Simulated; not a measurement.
## Si interstitial in SiC

The calculation used an electronic-structure code, DFT PBE, scalar-relativistic, plane waves, PAW. Settings: 420 eV cutoff, 2×2×2 k-mesh, shifted by half a step, Gaussian smearing of 0.01 eV, collinear spin in charge +1, +3 alone.

Host crystal, relaxed:

```
CELL_PARAMETERS angstrom
3.09194 0.00000 0.00000
-1.54597 2.67770 0.00000
0.00000 0.00000 5.07429
ATOMIC_POSITIONS crystal
Si 0.33333 0.66667 0.49958
Si 0.66667 0.33333 0.99958
C 0.33333 0.66667 0.87542
C 0.66667 0.33333 0.37542
```

Supercell of 48 atoms, rows in host cell vectors: 2 2 1; -2 0 1; 0 -2 1. Atoms relax at the host's cell, keeping the symmetry that the supercell leaves at the site. The cell is small, so energies carry finite-size errors of tenths of an eV. The host's Kohn–Sham gap is 2.31 eV. Atoms are taken from and returned to the elements' standard states. Charged cells are corrected for image charges with the computed static dielectric tensor (mean 10.6) and aligned with the host's potential at far atoms (alignment terms reach 0.81 eV; the program doubts the alignment in some charges, where it is up to 0.64 eV). No band-filling term is added, and the Fermi level counts from the host's valence band top.

Defect: Si interstitial at (0.000, 0.000, 0.208) of the host cell.

(1) What is the formation energy of the neutral defect?

(2) Does the neutral defect carry a moment, and how do its surroundings relax?

(3) Charges +3, +2, +1, 0 were computed. Which is stable where in the gap?

Answers

(1) 10.22 eV.

(2) The neutral run had no spin polarisation, so a moment wasn't tested. The nearest neighbours before are 3 C at 1.98 Å, 3 Si at 2.08 Å, 3 Si at 2.32 Å; after relaxation the atoms near the site are 3 C at 1.87 Å, 3 Si at 2.33 Å, 3 Si at 2.34 Å; the largest move is 0.34 Å.

(3) Among the charges computed the stable one is +3 at the valence band top, changing to +2 at 0.29 eV, changing to +1 at 1.94 eV. In charge 0 the extra carrier would gain by moving to a band edge of the host, so it isn't bound in the gap. In charge +1, 0 the cell has partly filled bands: a level of the defect may be part filled, the carrier may sit in the host's bands, or levels may cross between the k points, so transitions that involve it are doubtful. Without the alignment that the program doubts, the level (+3/+2) would lie at -0.35 eV, outside the gap, so these runs don't decide whether the defect changes charge there. Without the alignment that the program doubts, the level (+2/+1) would lie at 2.59 eV, outside the gap, so these runs don't decide whether the defect changes charge there. Other sites of the defect weren't tried. Levels between neighbouring charges: (+3/+2) 0.29 eV, (+2/+1) 1.94 eV, (+1/0) 2.39 eV.

Time and hardware: 7 of the runs behind this (inputs of 2 to 49 atoms) took 1.4 s to 1.8 min of wall time each (median 42 s), on 1 to 4 threads of AMD EPYC 9R14 (Zen 4) or Arm Neoverse V1 (where recorded). Among them: PBE single point (48 atoms), 2.6 s on 4 threads; PBE relaxation (4 runs, 49 atoms), 42 s to 1.8 min each on 4 threads. Launch command of the longest: `dft run input.yaml --threads 4 --pin off --max-ram 6144MiB --backend cpu --events-out ev --progress --plain --runs-dir out`. Each time covers all that its run computed. Some machines were shared, so the times are rough. The program was a development build.
